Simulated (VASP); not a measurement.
# Volume step (share): 17 tests in VASP, mode Grüneisen parameters at the zone centre

In 17 series on 14 materials only this choice changed; each option is compared with the first row's run of the same material. Wanted: mode Grüneisen parameters within 0.05.

| Volume step (share) | Runs | Within half of the tolerance | Further off | No result | Median time against the first row |
|---|---|---|---|---|---|
| 0.01 | 17 | 17 | 0 | 0 | 1 |
| 0.003 | 17 | 17 | 0 | 0 | 0.98 |
| 0.03 | 17 | 17 | 0 | 0 | 1.01 |
| 0.06 | 17 | 16 | 1 | 0 | 1.02 |

Times are compared on one kind of processor with the same number of cores, for runs of at least five seconds.

Among the options that agree in at least nine runs of ten, no other saves much time.

Materials: AlAs, BAs, BN, BP, BeTe, CdSe, GaN, GaP, InAs, KI, MgO, RuAl, Si, SiC.

Run times: 17 timed runs behind this (inputs of 2 atoms) needed 6.2 to 26 min of wall time each (median 12 min), on 2 MPI ranks of various AMD EPYC and Intel Xeon processors. The hosts were shared with other jobs.
